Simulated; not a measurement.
SrC₂: electron density at the nuclei under pressure

```
Sr C
1.0
    -2.05715    2.05715    3.38300
     2.05715   -2.05715    3.38300
     2.05715    2.05715   -3.38300
Sr C
1 2
Direct
  0.00000 0.00000 0.00000
  0.41200 0.41200 0.00000
  0.58800 0.58800 0.00000
```

Atoms are numbered in the order listed.

The geometry is COD entry 1522125, unchecked; take it as a test cell.

These are results of DFT, PBEsol, all-electron PAW with datasets made for the crystal, scalar-relativistic, not measurements.

Numerical set-up: a Γ-centred 14×14×14 k mesh, Fermi–Dirac smearing of 0.03 eV, cutoff 820 eV (chosen by the program for this cell), no spin polarisation.

The contact density is the mean electron density over the nuclear volume; its changes follow the s electrons' response to bonding and compression. Changes below are taken from the unscaled cell, where it is 400448 e/Å³ at Sr1, 863.841 e/Å³ at C2.

Volumes at which the program chose other datasets or cutoffs are left out.

```json
{"V/V(cell)": "0.9900", "P (GPa)": "5.9", "Δρ(0) Sr1 (e/Å³)": "?", "Δρ(0) C2 (e/Å³)": "0.01"}
{"V/V(cell)": "1.0000", "P (GPa)": "5.0", "Δρ(0) Sr1 (e/Å³)": "0.00", "Δρ(0) C2 (e/Å³)": "0.00"}
{"V/V(cell)": "1.0100", "P (GPa)": "4.1", "Δρ(0) Sr1 (e/Å³)": "?", "Δρ(0) C2 (e/Å³)": "-0.01"}
```

(1) Give the missing entry: row "0.9900", column "Δρ(0) Sr1 (e/Å³)".

(2) Give the missing entry: row "1.0100", column "Δρ(0) Sr1 (e/Å³)".

The datasets are made afresh for each cell, so very small changes are uncertain.

Answers

(1) 0.10.

(2) -0.10.

Time and hardware: 3 timed runs behind this (inputs of 3 atoms) took 90 s to 1.8 min of wall time each, on one thread of Arm Neoverse V1 or Arm Neoverse V2. Launch command: `dft run input.yaml --threads 1 --pin off --max-ram 4096MiB --backend cpu --events-out ev --progress --plain --runs-dir out`. The hosts were shared, and the program was a development build.
